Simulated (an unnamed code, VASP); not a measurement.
# Mg2Ge in VASP and in the unnamed code

```
Ge Mg
1.0
     0.00000    3.94482    3.94482
     3.94482    0.00000    3.94482
     3.94482    3.94482    0.00000
Ge Mg
2 4
Cartesian
  5.9172 5.9172 5.9172
  3.9448 3.9448 3.9448
  2.9586 2.9586 0.9862
  2.9586 0.9862 2.9586
  0.9862 2.9586 2.9586
  0.9862 0.9862 0.9862
```

Change from the starting cell: volume scaled by 0.94.

Alike in both runs: task single point; functional PBE; k mesh 6 × 6 × 6; occupations fermi-dirac, width 0.05 eV; no spin polarisation.

|  | VASP | unnamed code |
| --- | --- | --- |
| version | VASP 6.6.1 | unnamed code |
| potentials or method | VASP PAW PBE potentials, release 64 (Ge_d, Mg) | unnamed-code PAW |
| plane-wave cutoff (eV) | 520 | 420 |
| valence electrons in the cell | 36 | 68 |

```tsv
	VASP	unnamed code	unnamed code less VASP
gap on the k mesh at the Fermi level (eV)	none	none	-
pressure (GPa)	2.8	2.8	+0.06
```

A gap of «none» marks a metal or a gap that the smearing closes. The functional is the same, so the differences come from potentials, cutoffs and numerics. The two sets of potentials don't hold the same shells in valence.

Run times:

|  | VASP | unnamed code |
| --- | --- | --- |
| wall time | not given | 6.3 s |
| run on | 1 core | 2 threads |
| processor | Intel Xeon Platinum 8259CL (Skylake/Cascade Lake) | Intel Xeon at 2.5 GHz (Skylake/Cascade Lake) |
| launch command | `mpirun -np 1 vasp_std > vasp.out` | `dft run input.yaml --threads 2 --pin off --max-ram 5120MiB --backend cpu --events-out ev --progress --plain --runs-dir out` |

Each run was timed once on a shared host, so it is rough. A time includes anything else that the run computed. The unnamed code was a development build.
